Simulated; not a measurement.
# Ti3Sn under changes of volume

One of the cells (18.054 Å³/atom); the others are scaled copies at fixed shape and fractional positions:

```
Sn Ti
1.0
     0.00000    3.30520    3.30520
     3.30520    0.00000    3.30520
     3.30520    3.30520    0.00000
Sn Ti
1 3
Direct
  0.50000 0.50000 0.50000
  0.00000 0.00000 0.00000
  0.25000 0.25000 0.25000
  0.75000 0.75000 0.75000
```

Measurements of this composition are mostly on another form, of space group No. 194.

- Program: an electronic-structure code
- Functional: LDA
- Potentials or basis: built-in PAW
- Cutoff: 420 eV (not typed: the program's choice for these potentials)
- k mesh: 7 × 7 × 7
- Occupations: fermi-dirac, width 0.05 eV
- Spin: no spin polarisation

```tsv
volume (Å³/atom)	energy over the lowest point (meV/atom)	pressure (GPa)
16.970	0.00	-2.2
17.331	8.06	-4.7
17.693	21.47	-7.0
18.054	39.67	-9.0
18.415	62.18	-10.8
18.776	88.51	-12.4
19.137	?	?
```

What does the run at 19.137 Å³/atom give?

Energy over the lowest point 118.28 meV/atom; pressure -13.9 GPa.

Worked out: A Birch-Murnaghan fit of order 3 (a polynomial in V^(-2/3)) to the other rows has its minimum at 16.67 Å³/atom, just outside them, with B0 = V·E''(V) = 134 GPa and B' = 4.1. It gives 118.32 meV/atom at 19.137 Å³/atom, against the run's 118.28, and -dE/dV = -13.9 GPa, against -13.9.

Energies are extrapolated to zero smearing.

Caveats: the PAW data sets come from PBE, with cores solved anew for the run's functional, which leaves a small shift of forces and pressure.

Cost: 7 timed runs behind this (LDA single point; inputs of 4 atoms) needed 1 to 1.5 s of wall time each (median 1.2 s), on 2 threads of Intel Xeon Platinum 8488C (Sapphire Rapids). Launch command: `dft run input.yaml --threads 2 --pin off --max-ram 5632MiB --backend cpu --events-out ev --progress --plain --runs-dir out`. The hosts were shared with other jobs. The program was a development build.
